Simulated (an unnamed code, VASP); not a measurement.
# NiSO: VASP beside the unnamed code, part 2 of 2

Aim: how closely do two programs agree when they are given the same cell, functional and k mesh? Of the first pair: The structure shown is the start of the unnamed-code relaxation below; VASP solves that cell, so the two are compared at the walk's first step.

VASP 6.6.1 and the unnamed code.

So far: The starting structure; the unnamed code: relaxation, PBE.

## (3) VASP: single point, PBE, start cell, pair 1

Level of this step: PBE, zero-moment start; plane waves and PAW (Ni, S, O) (VASP).

The same cell, functional, mesh and smearing now go to VASP, with its own data sets.

Lines of VASP's logs that name or quote its potential files are left out.

File INCAR:

```
SYSTEM = NiSO
PREC = Accurate
ENCUT = 520
EDIFF = 1E-06
NELM = 200
ISMEAR = -1
SIGMA = 0.05
LREAL = .FALSE.
ALGO = Normal
GGA = PE
NBANDS = 18
ISPIN = 2
MAGMOM = -0 0 0
LASPH = .TRUE.
LMAXMIX = 4
LORBIT = 11
LWAVE = .FALSE.
LCHARG = .FALSE.
ISIF = 2
LDIPOL = .TRUE.
IDIPOL = 3
DIPOL = 0.5 0.5 0.328
LVHAR = .TRUE.
GGA_COMPAT = .FALSE.
NELMDL = -8
KPAR = 2
```

File POSCAR:

```
NiSO
1.0
    3.1467350000      0.0000000000      0.0000000000
    4.7201030000      2.7251530000      0.0000000000
    0.0000000000      0.0000000000     27.6363750000
Ni S O
1 1 1
Direct
    0.0000000000      0.0000000000      0.3282529275
    0.0000002894      0.3333332110      0.2935488826
    0.0000002894      0.3333332110      0.3629569363
```

File KPOINTS:

```
Automatic mesh
0
Gamma
14 14 1
0 0 0
```

The projector-augmented-wave data sets are Ni, S and O (PBE family, release 64).

Started as:

```console
$ mpirun -np 2 vasp_std
```

Numbers of over 12 decimals in the logs are rounded to 6 here.

Output:

```text
[banner, memory and clock lines left out]
running    2 mpi-ranks, on    1 nodes
 distrk:  each k-point on    1 cores,    2 groups
 distr:  one band on    1 cores,    1 groups

 POSCAR found type information on POSCAR NiS O
 POSCAR found :  3 types and       3 ions
 LDA part: xc-table for (Slater+PW92), standard interpolation
 POSCAR, INCAR and KPOINTS ok, starting setup
 FFT: planning ... GRIDC
 FFT: planning ... GRID_SOFT
 FFT: planning ... GRID
 WAVECAR not read
 entering main loop
       N       E                     dE             d eps       ncg     rms          rms(c)
DAV:   1     0.180350325209E+03    0.18035E+03   -0.79024E+03  1728   0.916E+02
DAV:   2     0.107287225443E+02   -0.16962E+03   -0.15977E+03  2380   0.223E+02
DAV:   3    -0.173988652045E+02   -0.28128E+02   -0.27322E+02  2122   0.102E+02
DAV:   4    -0.183066702792E+02   -0.90781E+00   -0.90435E+00  2404   0.221E+01
DAV:   5    -0.183248970754E+02   -0.18227E-01   -0.18220E-01  2374   0.300E+00
DAV:   6    -0.183255181926E+02   -0.62112E-03   -0.62109E-03  2424   0.514E-01
DAV:   7    -0.183255446505E+02   -0.26458E-04   -0.26457E-04  2504   0.962E-02
DAV:   8    -0.183255455070E+02   -0.85646E-06   -0.85623E-06  2238   0.146E-02    0.229E+01
DAV:   9    -0.269264830528E+02   -0.86009E+01   -0.10298E+02  2136   0.176E+02    0.419E+01
DAV:  10    -0.186594191255E+02    0.82671E+01   -0.14329E+01  2194   0.692E+01    0.222E+01
DAV:  11    -0.151232731143E+02    0.35361E+01   -0.19579E+01  2700   0.115E+02    0.932E+00
DAV:  12    -0.146671075825E+02    0.45617E+00   -0.48926E+00  2496   0.207E+01    0.431E+00
DAV:  13    -0.145429644798E+02    0.12414E+00   -0.57317E-01  2708   0.890E+00    0.183E+00
DAV:  14    -0.145351034854E+02    0.78610E-02   -0.59504E-02  2274   0.173E+00    0.713E-01
[...]
DAV:  23    -0.145315278577E+02   -0.14604E-04   -0.47626E-07  1762   0.586E-03    0.171E-03
DAV:  24    -0.145315521775E+02   -0.24320E-04   -0.15608E-06  1524   0.449E-03    0.181E-03
DAV:  25    -0.145315573392E+02   -0.51617E-05   -0.15416E-07  1714   0.253E-03    0.129E-03
DAV:  26    -0.145315654568E+02   -0.81176E-05   -0.27853E-07  1624   0.306E-03    0.972E-04
DAV:  27    -0.145315687100E+02   -0.32532E-05   -0.14393E-07  1668   0.246E-03    0.814E-04
DAV:  28    -0.145315707484E+02   -0.20383E-05   -0.31551E-08  1748   0.913E-04    0.529E-04
DAV:  29    -0.145315721427E+02   -0.13944E-05   -0.45751E-08  1572   0.108E-03    0.370E-04
DAV:  30    -0.145315726553E+02   -0.51258E-06   -0.95851E-09  1764   0.566E-04
   1 F= -.14531573E+02 E0= -.14531561E+02  d E =-.231244E-04  mag=     0.0000
```

OUTCAR, selected parts (step 3):

```text
ion  position               nearest neighbor table
   1  0.000  0.000  0.328-   3 2.05   2 2.05   3 2.05   3 2.05   2 2.05   2 2.05
   2  0.000  0.333  0.294-   3 1.92   1 2.05   1 2.05   1 2.05
   3  0.000  0.333  0.363-   2 1.92   1 2.05   1 2.05   1 2.05

  LATTYP: Found a hexagonal cell.
 ALAT       =     3.1467352272
 C/A-ratio  =     8.7825549354

 Subroutine GETGRP returns: Found  6 space group operations
 (whereof  6 operations were pure point group operations)

The static configuration has the point symmetry C_3v.

 Found     24 irreducible k-points:

   k-points           NKPTS =     24   k-points in BZ     NKDIM =     24   number of bands    NBANDS=     18

   dimension x,y,z NGX =    24 NGY =   42 NGZ =  210
   dimension x,y,z NGXF=    48 NGYF=   84 NGZF=  420

   ENCUT  =  520.0 eV  38.22 Ry    6.18 a.u.   5.85 10.13 51.39*2*pi/ulx,y,z

   NELECT =      22.0000    total number of electrons

 k-points in reciprocal lattice and weights: Automatic mesh
   0.00000000  0.00000000  0.00000000       0.005
   0.07142857 -0.00000000  0.00000000       0.031
   0.14285714 -0.00000000  0.00000000       0.031
   0.21428571 -0.00000000  0.00000000       0.031
   0.28571429  0.00000000  0.00000000       0.031
   0.35714286  0.00000000  0.00000000       0.031
   0.42857143 -0.00000000  0.00000000       0.031
   0.50000000  0.00000000  0.00000000       0.015
   0.00000000  0.07142857  0.00000000       0.031
[...]
0.00000000  0.28571429  0.00000000       0.031
  -0.35714286  0.28571429  0.00000000       0.031

 dipolmoment           0.000000      0.000000      0.108050 electrons x Angstroem

 average (electrostatic) potential at core
       1 -95.7822       2 -97.0784       3 -79.6408

 E-fermi :  -3.3711

 spin component 1
 k-point     1 :       0.0000    0.0000    0.0000
  band No.  band energies     occupation
    ...
      7      -7.2777      1.00000
      8      -5.1084      1.00000
      9      -3.9513      0.99999
     10      -3.9502      0.99999
     11      -3.9502      0.99999
     12      -1.9785      0.00000
     13      -1.9785      0.00000
     14       0.2353      0.00000
     15       0.9810      0.00000
     16       1.5759      0.00000
    ...

 k-point     2 :       0.0714   -0.0000    0.0000
  band No.  band energies     occupation
    ...
      7      -7.3616      1.00000
      8      -5.2239      1.00000
      9      -4.2308      1.00000
     10      -4.0411      1.00000
     11      -3.8139      0.99986
     12      -2.5693      0.00000
     13      -2.1892      0.00000
     14       0.5978      0.00000
     15       1.3211      0.00000
     16       2.0249      0.00000
    ...

 k-point     3 :       0.1429   -0.0000    0.0000
  band No.  band energies     occupation
    ...
      7      -7.4767      1.00000
      8      -5.6138      1.00000
      9      -4.8013      1.00000
     10      -4.3823      1.00000
     11      -4.2111      1.00000
     12      -2.7576      0.00000
     13      -2.4841      0.00000
     14       1.4958      0.00000
     15       2.2552      0.00000
     16       3.1048      0.00000
    ...

 k-point     4 :       0.2143   -0.0000    0.0000
  band No.  band energies     occupation
    ...
      7      -7.4214      1.00000
      8      -6.0858      1.00000
      9      -5.5516      1.00000
     10      -5.0125      1.00000
     11      -4.6878      1.00000
     12      -2.7926      0.00001
     13      -2.0347      0.00000
     14       2.7297      0.00000
     15       3.7086      0.00000
     16       4.2611      0.00000
    ...

 k-point     5 :       0.2857    0.0000    0.0000
  band No.  band energies     occupation
    ...
      7      -7.1596      1.00000
      8      -6.3476      1.00000
      9      -5.9929      1.00000
     10      -5.5812      1.00000
     11      -4.8267      1.00000
     12      -2.8937      0.00007
     13      -1.5722      0.00000
     14       3.2840      0.00000
     15       4.5573      0.00000
     16       5.4338      0.00000
    ...

 k-point     6 :       0.3571    0.0000    0.0000
  band No.  band energies     occupation
    ...
      7      -7.0793      1.00000
      8      -6.3831      1.00000
      9      -6.0217      1.00000
     10      -5.7124      1.00000
     11      -4.8389      1.00000
     12      -2.9148      0.00011
     13      -1.4985      0.00000
     14       3.3767      0.00000
     15       4.2874      0.00000
     16       6.2060      0.00000
    ...

  Total        4.7324873      4.7324892      0.9661871      0.0000009      0.0000000      0.0000000
  in kB       31.9939528     31.9939657      6.5319024      0.0000059      0.0000000      0.0000000
  external PRESSURE =      23.5066070 kB  Pullay stress =       0.0000000 kB

  energy-cutoff  :      520.00
  volume of cell :      236.99
      direct lattice vectors                 reciprocal lattice vectors
     3.146735000  0.000000000  0.000000000     0.317789709 -0.550427869  0.000000000
     4.720103000  2.725153000  0.000000000     0.000000000  0.366951874  0.000000000
     0.000000000  0.000000000 27.636375000     0.000000000  0.000000000  0.036184196

 POSITION                                       TOTAL-FORCE (eV/Angst)
 -----------------------------------------------------------------------------------
      0.00000      0.00000      9.07172         0.000000      0.000000      1.195603
      1.57337      0.90838      8.11263        -0.000000     -0.000000     -1.118126
      1.57337      0.90838     10.03081         0.000000      0.000000     -0.077477
 -----------------------------------------------------------------------------------
    total drift:                               -0.000523      0.000526     -0.000931

  FREE ENERGIE OF THE ION-ELECTRON SYSTEM (eV)
  ---------------------------------------------------
  free  energy   TOTEN  =       -14.5315726553 eV

  energy  without entropy=      -14.5315495310  energy(sigma->0) =      -14.53156109

 vacuum level on the upper side and lower side of the slab         3.013         0.733

 total charge
# of ion       s       p       d       tot
------------------------------------------
    1        0.501   0.700   8.490   9.691
    2        1.371   2.262   0.000   3.633
    3        1.603   3.268   0.000   4.871
--------------------------------------------------
tot          3.475   6.230   8.490  18.195

 magnetization (x)
# of ion       s       p       d       tot
------------------------------------------
    1        0.000  -0.000   0.000   0.000
    2       -0.000  -0.000   0.000  -0.000
    3       -0.000   0.000   0.000   0.000
--------------------------------------------------
tot         -0.000  -0.000   0.000  -0.000

[... 6 further parts left out ...]
```

This run allows spin, but its moments start at zero, where symmetry between the spins tends to hold them, although Ni can carry a moment.

## (4) Differences

Known differences besides the potentials themselves: the unnamed code cuts the interaction across the vacuum, VASP repeats the sheet with a dipole correction (LDIPOL); the data sets hold 30 valence electrons in the unnamed code (on its default PAW (the set named soft_2) files) and 22 in VASP; the cutoff is 420 eV in the unnamed code and 520 eV in VASP. Total energies have different zeros and are not compared.

Forces (eV/Å; atoms numbered as in POSCAR):

```
atom       unnamed x, y, z          VASP x, y, z
 Ni1   0.000, 0.000, 1.192   0.000, 0.000, 1.196
  S2  0.000, 0.000, -1.161  0.000, 0.000, -1.118
  O3  0.000, 0.000, -0.032  0.000, 0.000, -0.077
```

The forces differ by 21 meV/Å r.m.s., which is 3.8 % of the r.m.s. force of 0.546 eV/Å (both taken over all components). Moments aren't recorded for both runs of this pair, so they may hold unlike magnetic states. Where the cell holds vacuum, a pressure given here is an average over it and none of the material.

## (5) the unnamed code: relaxation, PBE

This run makes the geometry at which the two programs are then compared.

The structure compared here is the end of the unnamed-code relaxation.

This is the run of step 2 again, met here at its other cell.

## (6) VASP: single point, PBE, relaxed cell, pair 2

The same cell, functional, mesh and smearing now go to VASP, with its own data sets.

INCAR is that of step 3.

File POSCAR:

```
NiSO
1.0
    3.4666394236      0.0000000064      0.0000000000
    5.1999591299      3.0021978162      0.0000000000
    0.0000000000      0.0000000000     27.6363747388
Ni S O
1 1 1
Direct
    0.0000000000      0.0000000000      0.3277880083
    0.0000000000      0.3333333333      0.2977363229
    0.0000000000      0.3333333333      0.3592344118
```

KPOINTS is that of step 3.

Started as:

```console
$ mpirun -np 2 vasp_std
```

Output:

```text
[... set-up lines as in an earlier step ...]
 entering main loop
       N       E                     dE             d eps       ncg     rms          rms(c)
DAV:   1     0.176505792078E+03    0.17651E+03   -0.75654E+03  1728   0.889E+02
DAV:   2     0.144324934052E+02   -0.16207E+03   -0.15360E+03  2258   0.217E+02
DAV:   3    -0.162841653660E+02   -0.30717E+02   -0.29767E+02  2304   0.998E+01
DAV:   4    -0.174849612807E+02   -0.12008E+01   -0.11903E+01  2320   0.238E+01
[...]
DAV:  28    -0.149839475521E+02   -0.18855E-05   -0.52859E-08  1708   0.125E-03    0.315E-04
DAV:  29    -0.149839496527E+02   -0.21006E-05   -0.11572E-07  1526   0.760E-04    0.225E-04
DAV:  30    -0.149839499332E+02   -0.28058E-06   -0.52051E-09  1814   0.540E-04
   1 F= -.14983950E+02 E0= -.14982343E+02  d E =-.321317E-02  mag=    -0.0000
```

Hardware: 2 MPI ranks of AMD EPYC 7R43 (Zen 3), shared host.

From OUTCAR (step 6):

```text
  Total        0.0656857      0.0656857     -0.1277346      0.0000000     -0.0000000      0.0000000
  in kB        0.3658916      0.3658916     -0.7115248      0.0000000     -0.0000000      0.0000000
  external PRESSURE =       0.0067528 kB  Pullay stress =       0.0000000 kB

 POSITION                                       TOTAL-FORCE (eV/Angst)
 -----------------------------------------------------------------------------------
      0.00000      0.00000      9.05887         0.000000     -0.000000      0.020243
      1.73332      1.00073      8.22835        -0.000000      0.000000      0.046031
      1.73332      1.00073      9.92794        -0.000000     -0.000000     -0.066274
 -----------------------------------------------------------------------------------
    total drift:                               -0.000010     -0.000012     -0.000976

  FREE ENERGIE OF THE ION-ELECTRON SYSTEM (eV)
  ---------------------------------------------------
  free  energy   TOTEN  =       -14.9839499332 eV

  energy  without entropy=      -14.9807367600  energy(sigma->0) =      -14.98234335

 magnetization (x)
# of ion       s       p       d       tot
------------------------------------------
    1        0.000  -0.000  -0.000  -0.000
    2       -0.000   0.000   0.000   0.000
    3        0.000  -0.000   0.000  -0.000
--------------------------------------------------
tot          0.000  -0.000  -0.000  -0.000

[... 1 part as in an earlier step ...]

[... 2 further parts left out ...]
[key lines of the parts left out:]
E-fermi :  -2.9466
```

## (7) Differences

What differs besides the data sets and the points named for the pairs above, as far as they apply: the data sets hold 30 valence electrons in the unnamed code (on its default PAW (the set named soft_2) files) and 22 in VASP. Total energies have different zeros and are not compared.

Forces (eV/Å; atoms numbered as in POSCAR):

```
atom       unnamed x, y, z          VASP x, y, z
 Ni1  0.000, 0.000, -0.002   0.000, 0.000, 0.020
  S2  0.000, 0.000, -0.005   0.000, 0.000, 0.046
  O3   0.000, 0.000, 0.008  0.000, 0.000, -0.066
```

The forces differ by 31 meV/Å r.m.s., where the r.m.s. force is 0.003 eV/Å in the unnamed code and 0.028 eV/Å in VASP: the atoms lie near their places of rest in the unnamed code, so a percentage would say little (all taken over all components). Where the cell holds vacuum, a pressure given here is an average over it and none of the material.

## (8) Summary of results

```
r.m.s. force difference (single point, PBE, start cell, pair 1)   : 3.8 % of the r.m.s. force
r.m.s. force difference (single point, PBE, relaxed cell, pair 2) : 31 meV/Å
```

**Reading.** The r.m.s. force difference is 31 meV/Å (single point, PBE, relaxed cell, pair 2), beyond the 12 meV/Å picked in this series as the mark of a large difference. The data sets hold unlike numbers of valence electrons (30 in the unnamed code and 22 in VASP), so part of the differences may come from the potentials. What causes the difference of the single point, PBE, start cell, pair 1 pair stays open here. What causes the difference of the single point, PBE, relaxed cell, pair 2 pair stays open here. Such differences can come from data sets, numerical settings and the points named under the comparisons, not from the functional's error against experiment.

[Lines on the potential files, build, host, timing and source positions are cut from VASP's logs without a mark.]

[Logs are printed without paths, hosts, clocks, repeated set-up lines and the standing remarks that a program may print on its own settings, such as how far it seeks lower states.]

[Hosts, paths, dates, database ids (printed as entryN), source tags and the programs' standing remarks are cut or masked in the printed files.]

[VASP runs that did not converge can be left out without a line of their own.]
